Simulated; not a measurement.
# IrO2 (Pa-3): relaxation of cell and atoms with RPBE+D3(BJ)

Aim: the relaxation of cell and atoms of IrO2 with RPBE+D3(BJ).

Everything below comes from runs of the program. Logs are shortened: lines on timing, memory, paths and dates and some standing lists are left out, and cuts for length are marked.

## (1) Starting point

It takes space group Pa-3 (No. 205, cubic). Conventional cell: a = 4.903 Å, b = 4.903 Å, c = 4.903 Å, α = 90.00°, β = 90.00°, γ = 90.00°. Around Ir (site symmetry -3) lie 6 O at 2.01 Å. O (site symmetry 3) has 3 Ir at 2.01 Å as nearest neighbours.

Measurements of this composition are mostly on another form, of space group No. 136.

## (2) Relaxation of cell and atoms, RPBE+D3(BJ)

input.yaml reads:

```yaml
crystal:
  lattice:
    - [4.9033745779, 0.0, 0.0]
    - [0.0, 4.9033745779, 0.0]
    - [0.0, 0.0, 4.9033745779]
  atoms:
    - { symbol: Ir, position: [0.0, 0.0, 0.0] }
    - { symbol: Ir, position: [0.0, 0.5, 0.5] }
    - { symbol: Ir, position: [0.5, 0.0, 0.5] }
    - { symbol: Ir, position: [0.5, 0.5, 0.0] }
    - { symbol: O, position: [0.34986536, 0.34986536, 0.34986536] }
    - { symbol: O, position: [0.65013464, 0.84986536, 0.15013464] }
    - { symbol: O, position: [0.15013464, 0.65013464, 0.84986536] }
    - { symbol: O, position: [0.84986536, 0.15013464, 0.65013464] }
    - { symbol: O, position: [0.65013464, 0.65013464, 0.65013464] }
    - { symbol: O, position: [0.34986536, 0.15013464, 0.84986536] }
    - { symbol: O, position: [0.84986536, 0.34986536, 0.15013464] }
    - { symbol: O, position: [0.15013464, 0.84986536, 0.34986536] }
hamiltonian:
  xc: rpbe
  pseudopotentials: { kind: paw }
  dispersion: d3bj
kpoints:
  mp_grid: { grid: [6, 6, 6] }
scf:
  occupations: { method: fermi_dirac, width: 0.05 }
output:
  forces: true
  stress: true
  eigenvalues: true
  write_density: true
  write_potential: true
  elf: true
  volumetric_format: npy
relax:
  f_tol: 0.01
  max_steps: 40
  cell: { stress_tol: 0.05 }
```

Potentials or basis: built-in PAW.

Run with:

```sh
> dft run input.yaml --threads 4 --pin off --max-ram 11264MiB --backend cpu --events-out ev --progress --plain --runs-dir out
```

What it wrote:

```text
Warning: RAYON_NUM_THREADS=4 ignored (pool sized by the plan → 4); use --threads N
Engine: dft, aarch64-unknown-linux-gnu
Pseudopotentials: kind: paw
Pseudopotential: Ir, paw, valence charge 17, recommended cutoff 420 eV (normal), Ir.paw
Pseudopotential: O, paw, valence charge 6, recommended cutoff 420 eV (normal), O.paw
Functional definition: RPBE
  parameter kappa = 0.804
  parameter beta = 0.06672455060314922
  exchange = rpbe_x(kappa = kappa, mu = beta*pi^2/3)
  correlation = pbe_c(beta = beta)
Crystal: 12 atoms, lattice volume = 117.892 Å³
Basis set: ecut = 420 eV, 2325 PW (Γ), exchange–correlation on 72×72×72 points (8 copies of the dense FFT grid, shifted against one another)
Bands: 70, of which v1, the nominal top of the filled ones, is band 58 counted from 1 (57 counted from 0)
Symmetry: 24 space group operations
Space group: Pa-3 (ITA 205), of the structure as read, at distance tolerance 4.9e-5 Å
k-points: 24 of 216
Non-local potential: Ir, projectors of the file, l = 0: 3, l = 1: 2, l = 2: 2, l = 3: 1
Non-local potential: O, projectors of the file, l = 0: 2, l = 1: 2, l = 2: 1
PAW form: soft (Blöchl's): semilocal exchange-correlation on the pseudo side does not see the compensation charge
PAW frozen core: Ir, regenerated for the run's functional, and the local potential with it (the file was generated under x = pbe(κ = 0.804, μ = 0.2195149727645171), c = pbe(β = 0.06672455060314922))
PAW frozen core: O, regenerated for the run's functional, and the local potential with it (the file was generated under x = pbe(κ = 0.804, μ = 0.2195149727645171), c = pbe(β = 0.06672455060314922))
PAW one-centre angular grid: Ir, 590 points (default); XC on 64 Gauss nodes
PAW one-centre angular grid: O, 110 points (default); XC on 64 Gauss nodes
Initial density: superposition of atomic densities (neutral atoms: chi_scale 0, normalization atom), corrected by the library's trained network
Initial wavefunctions: pseudopotential atomic-orbital guess
Functional: x = rpbe, c = pbe(β = 0.06672455060314922)
SCF iter   1: F=—  HF=-52349.507539 eV  |F-HF|=—  |Δ(HF+E_count)|=         —  Δρ=7.21e-3  dr2=3.94e-2  ethr=1.77e-3  ⟨swp⟩=5.5  Hψ=5697  notcnv=0  defer=30
preconditioner: auto → Kerker (q_TF=auto, 2.721 Å⁻¹)  [metal: Δε(μ)=0.026 eV  Ē_g=10.880 eV  σ=0.050 eV  W_gap=0.13  n_scr=32 (ndim 8)  ℏωp=31.3 eV  f_vac=0.000  D(μ)=11.07/eV (n_scr^D=146)]
SCF iter   2: F=—  HF=-52349.506514 eV  |F-HF|=—  |Δ(HF+E_count)|=   1.02e-3  Δρ=3.54e-3  dr2=1.05e-2  ethr=3.40e-5  ⟨swp⟩=2.2  Hψ=2260  notcnv=0  defer=41
SCF iter   3: F=—  HF=-52349.506198 eV  |F-HF|=—  |Δ(HF+E_count)|=   3.16e-4  Δρ=5.58e-4  dr2=2.95e-4  ethr=9.08e-6  ⟨swp⟩=2.5  Hψ=2711  notcnv=0  defer=41
SCF iter   4: F=—  HF=-52349.506327 eV  |F-HF|=—  |Δ(HF+E_count)|=   1.29e-4  Δρ=1.34e-4  dr2=2.15e-5  ethr=2.55e-7  ⟨swp⟩=2.0  Hψ=2442  notcnv=0  defer=41
SCF iter   5: F=—  HF=-52349.506547 eV  |F-HF|=—  |Δ(HF+E_count)|=   2.20e-4  Δρ=4.20e-5  dr2=1.65e-6  ethr=1.85e-8  ⟨swp⟩=2.0  Hψ=2646  notcnv=0  defer=41
SCF iter   6: F=-52349.506550 eV  HF=-52349.506550 eV  |F-HF|=7.82e-8  |Δ(HF+E_count)|=   2.62e-6  Δρ=7.64e-6  dr2=5.34e-8  ethr=8.62e-11  ⟨swp⟩=12.5  Hψ=11787  notcnv=0
SCF 1 converged in 6 iterations: F = -52349.506550 eV  dr2 = 5.34e-8
relax step   1: F+E_penalty+E_count = -52349.50654988 eV  Δ(F+E_penalty+E_count) = +0.000e0 eV  max|allowed force component| = 3.541e-3 eV/Å  Δτ_max = 0.0000 Å  P = -14.906 GPa  Ω = 117.892 Å³  (6 SCF iters, dr2 threshold 1.00e-7 eV, accepted)
Crystal: 12 atoms, lattice volume = 112.186 Å³
Basis set: ecut = 420 eV, 2109 PW (Γ), exchange–correlation on 72×72×72 points (8 copies of the dense FFT grid, shifted against one another)
Initial density: handed on by an earlier stage of this run
Initial wavefunctions: those handed on with the density
iter 1 solved again at ethr=4.07e-5 eV; its pass at ethr=3.10e-3 eV (dr2=4.72e-2 eV) is discarded
SCF iter   1: F=—  HF=-52349.816437 eV  |F-HF|=—  |Δ(HF+E_count)|=         —  Δρ=8.88e-3  dr2=4.61e-2  ethr=4.07e-5  ⟨swp⟩=2.3  Hψ=6636  notcnv=0
preconditioner: auto → Kerker (q_TF=auto, 2.744 Å⁻¹)  [metal: Δε(μ)=0.039 eV  Ē_g=11.446 eV  σ=0.050 eV  W_gap=0.19  n_scr=32 (ndim 8)  ℏωp=32.1 eV  f_vac=0.000  D(μ)=10.69/eV (n_scr^D=146)]
SCF iter   2: F=—  HF=-52349.809692 eV  |F-HF|=—  |Δ(HF+E_count)|=   6.75e-3  Δρ=4.37e-3  dr2=1.16e-2  ethr=3.97e-5  ⟨swp⟩=2.2  Hψ=2634  notcnv=0
SCF iter   3: F=—  HF=-52349.809352 eV  |F-HF|=—  |Δ(HF+E_count)|=   3.39e-4  Δρ=8.65e-4  dr2=5.91e-4  ethr=1.00e-5  ⟨swp⟩=2.0  Hψ=2476  notcnv=0
[... 55 lines left out ...]
SCF iter   7: F=-52349.788591 eV  HF=-52349.788591 eV  |F-HF|=2.18e-11  |Δ(HF+E_count)|=    0.00e0  Δρ=1.92e-9  dr2=1.66e-15  ethr=1.00e-12  ⟨swp⟩=1.0  Hψ=1680  notcnv=0
SCF iter   8: F=-52349.788591 eV  HF=-52349.788591 eV  |F-HF|=7.28e-12  |Δ(HF+E_count)|=    0.00e0  Δρ=6.82e-10  dr2=2.01e-16  ethr=1.00e-12  ⟨swp⟩=2.0  Hψ=4009  notcnv=0
SCF 6 converged in 8 iterations: F = -52349.788591 eV  dr2 = 2.01e-16
relax step   6: F+E_penalty+E_count = -52349.78859142 eV  Δ(F+E_penalty+E_count) = +3.405e-4 eV  max|allowed force component| = 2.241e-4 eV/Å  Δτ_max = 0.0000 Å  P = +0.026 GPa  Ω = 112.107 Å³  stress off target by 2.56e-2 GPa  SCF on the basis re-selected at this cell (its energy is not comparable with the rows above)  (8 SCF iters)
basis re-selected at this cell: Δ(F+E_penalty+E_count) = +3.405e-4 eV, ΔP = -0.006 GPa vs the last step (what re-selecting the basis moved, of the pressure what is left beyond the Pulay correction that the steps carried, after the strain that the cell walked since its last selection, with what the two solves' SCF thresholds leave and, on support functions, any second-order correction that the steps lacked; it is no measure of the basis error at this ecutwfc). This SCF's stress stands 2.56e-2 GPa from its target on what of the cell is left free (relax.cell.stress_tol is 5.00e-2 GPa) and its largest allowed force component is 2.24e-4 eV/Å (relax.f_tol is 1.00e-2 eV/Å): within both
SCF converged after 8 iterations
Free energy (F): -52349.788591 eV
Harris-Foulkes:  -52349.788591 eV  (|F-HF|=7.28e-12)
Internal energy: -52349.705035 eV  (E = F + TS)
E sigma→0 (E₀):  -52349.746813 eV
Entropy (-TS):   -0.083556 eV (-6.963 meV/atom)
Fermi energy:    17.450625 eV
--- Per-component energies (eV) ---
  E_band       = -583.824298
  E_kinetic    = 3905.271455
  E_local      = -7415.599250  (includes V_loc(G=0)·N_el)
  E_nonlocal   = 669.588580
  E_hartree    = 2704.934227
  E_xc         = -1660.534277
  E_vxc        = -1948.488685  (∫ρ·V_xc dr)
  E_paw        = -38222.743268  (= ΣΔE_a)
  E_vpaw       = -1204.485038  (= ΣTr[D̂ρ^β])
  E_aug_tail   = 0.020184  (compensation charges beyond the density's cutoff)
  E_ewald      = -12316.413568
  E_disp       = -13.935820  (pairwise vdW)
  E_core_change = -0.293299  (= ΣΔE_core)
  E_smearing   = -0.083556  (= −TS)
  E_closure    = 0.000000  (closes the sum)
  Σ components = -52349.788591   (vs F -52349.788591, Δ=0.00e0)
--- Forces (eV/Å), atoms counted from 1 ---
  atom   1  Ir     0.00000000    -0.00000000     0.00000000
  atom   2  Ir     0.00000000    -0.00000000    -0.00000000
  atom   3  Ir     0.00000000     0.00000000     0.00000000
  atom   4  Ir     0.00000000     0.00000000     0.00000000
  atom   5  O      0.00022410     0.00022410     0.00022410
  atom   6  O     -0.00022410     0.00022410    -0.00022410
  atom   7  O     -0.00022410    -0.00022410     0.00022410
  atom   8  O      0.00022410    -0.00022410    -0.00022410
  atom   9  O     -0.00022410    -0.00022410    -0.00022410
  atom  10  O      0.00022410    -0.00022410     0.00022410
  atom  11  O      0.00022410     0.00022410    -0.00022410
  atom  12  O     -0.00022410     0.00022410     0.00022410
  max |Σ_I F_I| component: 1.96e-17 eV/Å
--- Stress (GPa, compression-positive) ---
        0.025600       0.000000      -0.000000
        0.000000       0.025600       0.000000
       -0.000000       0.000000       0.025600
  P = ⅓ Tr σ = 0.0256 GPa (0.256 kbar)
--- Band table (eV; the first three rows and the last of 24) ---
  k-point 0: bands = ["-75.8686", "-75.8654", "-75.8654", "-75.8654", "-32.9578", "-32.9578", "-32.9578", "-32.9133", "-32.9133", "-32.8997", "-32.8997", "-32.8997", "-32.5422", "-32.5272", "-32.5272", "-32.5272", "-4.4670", "-2.9581", "-2.9581", "-2.9581", "-2.0016", "-2.0016", "-2.0016", "-1.1571", "7.9703", "7.9703", "7.9703", "8.4329", "8.4329", "8.4329", "9.4003", "9.4003", "10.9182", "10.9182", "10.9182", "11.4580", "11.4580", "11.4580", "11.5408", "11.5408", "13.5249", "13.5249", "13.5249", "13.5833", "13.9335", "14.7422", "14.7422", "14.7422", "15.0842", "15.0842", "15.1039", "15.1039", "15.1039", "15.4411", "15.4411", "15.4411", "16.0914", "17.5661", "17.5661", "17.5661", "18.9118", "18.9118", "18.9118", "22.1184", "22.1184", "22.3252", "22.4206", "22.4206", "22.4206", "27.8180"]
  k-point 1: bands = ["-75.8684", "-75.8657", "-75.8654", "-75.8654", "-32.9549", "-32.9548", "-32.9546", "-32.9162", "-32.9124", "-32.9026", "-32.9023", "-32.9006", "-32.5415", "-32.5284", "-32.5278", "-32.5277", "-4.3513", "-2.9787", "-2.9090", "-2.8813", "-2.1180", "-2.0416", "-2.0390", "-1.2867", "8.1014", "8.1304", "8.1887", "8.5435", "8.6026", "8.6158", "9.3284", "9.4480", "10.2779", "10.4961", "10.7738", "10.9534", "11.2255", "11.9149", "12.0011", "12.1505", "12.8556", "13.1647", "13.1932", "13.3600", "13.7318", "14.4406", "14.6003", "14.8703", "15.1582", "15.1801", "15.1951", "15.2101", "15.4497", "15.5622", "15.8584", "15.9277", "16.1617", "17.5093", "17.5215", "17.6290", "18.9565", "19.0838", "19.0984", "21.8015", "22.0207", "22.1863", "22.2183", "22.2817", "22.7467", "27.3338"]
  k-point 2: bands = ["-75.8678", "-75.8662", "-75.8654", "-75.8654", "-32.9476", "-32.9469", "-32.9465", "-32.9243", "-32.9098", "-32.9096", "-32.9088", "-32.9030", "-32.5391", "-32.5315", "-32.5289", "-32.5287", "-4.0268", "-3.1518", "-2.7823", "-2.7054", "-2.2834", "-2.1454", "-2.0977", "-1.6097", "8.3573", "8.4988", "8.5812", "8.8394", "9.1067", "9.2480", "9.3682", "9.5510", "9.5758", "10.0572", "10.0653", "10.4271", "11.1503", "11.5801", "12.0325", "12.0588", "12.6403", "12.6818", "12.9435", "13.2439", "13.3052", "14.0579", "14.5909", "14.6713", "15.3439", "15.4512", "15.5508", "15.6837", "15.7203", "15.9659", "16.0575", "16.4091", "16.5966", "17.3139", "17.3387", "17.4937", "19.3340", "19.6189", "19.6885", "21.0130", "21.5856", "21.6735", "21.8305", "21.9810", "23.8095", "26.3570"]
  k-point 23: bands = ["-75.8663", "-75.8663", "-75.8663", "-75.8663", "-32.9543", "-32.9543", "-32.9543", "-32.9543", "-32.8971", "-32.8971", "-32.8971", "-32.8971", "-32.5305", "-32.5305", "-32.5305", "-32.5305", "-2.9682", "-2.9682", "-2.9682", "-2.9682", "-2.2566", "-2.2566", "-2.2566", "-2.2566", "8.1537", "8.1537", "8.1537", "8.1537", "8.8970", "8.8970", "8.8970", "8.8970", "11.6606", "11.6606", "11.6606", "11.6606", "12.5614", "12.5614", "12.5614", "12.5614", "12.5728", "12.5728", "12.5728", "12.5728", "13.3819", "13.3819", "13.3819", "13.3819", "14.3313", "14.3313", "14.3313", "14.3313", "15.4100", "15.4100", "15.4100", "15.4100", "18.1398", "18.1398", "18.1398", "18.1398", "19.4029", "19.4029", "19.4029", "19.4029", "22.2321", "22.2321", "22.2321", "22.2321", "27.3128", "27.3128"]
--- Relaxed structure (4 steps of the walk, 4 accepted, 2 SCFs on fresh bases) ---
  F+E_penalty+E_count = -52349.78859142 eV   max|allowed force component| = 2.241e-4 eV/Å   (the final SCF, on the basis selected at the relaxed cell)
  cell:  # Å, volume = 112.1072 Å³
    - [4.821822029961868, 3.177784408238939e-33, -1.283953296258157e-34]
    - [1.6370404527291505e-33, 4.821822029961868, 0.0]
    - [-1.283953296258157e-34, 0.0, 4.821822029961868]
  atoms:
    - { symbol: Ir, position: [-3.22457145194319e-20, -1.0364693952674497e-19, 2.9942449196615206e-21] }
    - { symbol: Ir, position: [-3.224571451943171e-20, 0.5, 0.5] }
    - { symbol: Ir, position: [0.5, -1.03646939526745e-19, 0.5] }
    - { symbol: Ir, position: [0.5, 0.5, 2.9942449196615225e-21] }
    - { symbol: O, position: [0.35200747384806313, 0.35200747384806313, 0.35200747384806313] }
    - { symbol: O, position: [0.6479925261519369, 0.8520074738480632, 0.1479925261519369] }
    - { symbol: O, position: [0.1479925261519369, 0.6479925261519369, 0.8520074738480632] }
    - { symbol: O, position: [0.8520074738480632, 0.1479925261519369, 0.6479925261519369] }
    - { symbol: O, position: [0.6479925261519369, 0.6479925261519369, 0.6479925261519369] }
    - { symbol: O, position: [0.35200747384806313, 0.1479925261519369, 0.8520074738480632] }
    - { symbol: O, position: [0.8520074738480632, 0.35200747384806313, 0.1479925261519369] }
    - { symbol: O, position: [0.1479925261519369, 0.8520074738480632, 0.35200747384806313] }
```

It took 26 s on 4 threads of Arm Neoverse V1, shared host; peak memory 0.58 GiB.

Results:

| Property | Result |
| --- | --- |
| Free energy | -52349.7886 eV |
| Relaxed volume | 9.34 Å³/atom |
| Relaxed cell | a = 4.822 Å, b = 4.822 Å, c = 4.822 Å, α = 90.00°, β = 90.00°, γ = 90.00° |
| Space group after relaxing (to 0.05 Å) | Pa-3 (No. 205) |
| Energy gained by relaxing | 23.5 meV/atom |
| Ionic steps | 6 |
| Pressure after relaxing | 0.0 GPa |
| Band gap on the k mesh | none (metal or under the smearing width) |

The path:
| step | energy change (eV) | largest force (eV/Å) | volume (Å³) |
| --- | --- | --- | --- |
| 1 | 0.0000 | 0.0061 | 117.89 |
| 2 | -0.3033 | 0.0229 | 112.19 |
| 3 | -0.3034 | 0.0037 | 112.24 |
| 4 | -0.2816 | 0.0034 | 112.24 |
| 5 | -0.2824 | 0.0004 | 112.11 |
| 6 | -0.2820 | 0.0004 | 112.11 |

Final structure:
```xyz
12
Lattice="4.8218 0.0000 0.0000 0.0000 4.8218 0.0000 0.0000 0.0000 4.8218" Properties=species:S:1:pos:R:3 pbc="T T T"
Ir    0.0000    0.0000    0.0000
Ir    0.0000    2.4109    2.4109
Ir    2.4109    0.0000    2.4109
Ir    2.4109    2.4109    0.0000
O     1.6973    1.6973    1.6973
O     3.1245    4.1082    0.7136
O     0.7136    3.1245    4.1082
O     4.1082    0.7136    3.1245
O     3.1245    3.1245    3.1245
O     1.6973    0.7136    4.1082
O     4.1082    1.6973    0.7136
O     0.7136    4.1082    1.6973
```

Caveat: the plane-wave basis is chosen anew once the cell has moved, so the energies of steps on either side of that aren't comparable; the pressure holds a Pulay correction of +0.8 GPa for the finite cutoff; pairwise dispersion overbinds metals, which lowers pressure and volume; the PAW data sets come from PBE, with cores solved anew for the run's functional, which leaves a small shift of forces and pressure.
